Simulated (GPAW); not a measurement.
**Ag2O: relaxation of the atoms with PBE**

Crystal: Ag2O.

```
CELL_PARAMETERS angstrom
4.71800 0.00000 0.00000
0.00000 4.71800 0.00000
0.00000 0.00000 4.71800
ATOMIC_POSITIONS crystal
Ag 0.75000 0.25000 0.75000
Ag 0.75000 0.75000 0.25000
Ag 0.25000 0.75000 0.75000
Ag 0.25000 0.25000 0.25000
O 0.50000 0.50000 0.50000
O 0.00000 0.00000 0.00000
```

```json
{"Program": "GPAW 26.7.0", "Task": "relaxation of the atoms", "Functional": "PBE", "Potentials or basis": "GPAW PAW data sets (gpaw-data 1.2.1)", "Cutoff": "800 eV", "Basis": "pw", "k mesh": "5 × 5 × 5", "Occupations": "fermi-dirac, width 0.05 eV", "Spin": "no spin polarisation", "Maxiter": "150", "Optimizer": "BFGS", "Fmax": "0.02 eV/Å", "Max steps": "60", "Convergence": "density=1e-05 forces=0.0001"}
```

The band gap on the k mesh is none (metal or under the smearing width).

Final structure:
```
Ag O
1.0
     4.71800    0.00000    0.00000
     0.00000    4.71800    0.00000
     0.00000    0.00000    4.71800
Ag O
4 2
Direct
  0.75000 0.25000 0.75000
  0.75000 0.75000 0.25000
  0.25000 0.75000 0.75000
  0.25000 0.25000 0.25000
  0.50000 0.50000 0.50000
  0.00000 0.00000 0.00000
```

Levels at points of the mesh, in eV from the Fermi level:
```
           k point  band 38  band 39  band 40  band 41  band 42  band 43
(0.00, 0.00, 0.00)    -0.08    -0.08    -0.08    -0.04     1.88     1.88
```

Wall time 61 s on 1 thread of Arm Neoverse V2, with other jobs on the host, peak memory 0.28 GiB.

Caveat: the density grid can change from cell to cell, which puts small steps into energies and stress; the relaxation stopped at its first step, so nothing moved; the real-space grid changes only in steps as the cell moves.
